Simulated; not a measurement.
Runs of the program on Pt. The structure is cubic, space group Im-3m (No. 229). Conventional cell: a = 3.168 Å, b = 3.168 Å, c = 3.168 Å, α = 90.00°, β = 90.00°, γ = 90.00°. Pt (site symmetry m-3m) has 8 Pt at 2.74 Å as nearest neighbours. This isn't the form of Pt at room conditions, which is fcc.

```csv
level,potentials or basis,cutoff (eV),basis error allowed,pressure (GPa)
PBEsol,"all-electron LAPW, inner shells corrected to Dirac's equation",277,0.001 eV/atom,-11.1
r2SCAN,"all-electron LAPW, scalar-relativistic",277,0.001 eV/atom,-6.8
PBEsol,all-electron PAW datasets made for the crystal,280,-,-11.2
PBEsol,"all-electron LAPW, scalar-relativistic",277,0.001 eV/atom,-11.2
PBEsol,"all-electron LAPW, non-relativistic",277,0.001 eV/atom,(a)
```

Alike in all rows: task band structure; no spin polarisation; cell as given; k mesh 12 × 12 × 12; smearing fermi-dirac 0.05 eV.

Q: Fill in the values left out.

A: (a) 19.0.

Caveats: relativity is left out, which matters for the heavier elements (some runs).

Not every run made on this cell is shown here.

Wall time of the runs: PBEsol band structure (4 runs), 9.3 to 14 s each on one thread of Intel Xeon Platinum 8375C (Ice Lake); r2SCAN band structure, 15 s on one thread of Arm Neoverse V2. The times give a sense of scale, and aren't a controlled comparison. The hosts were shared, so the times are rough. The program was a development build.
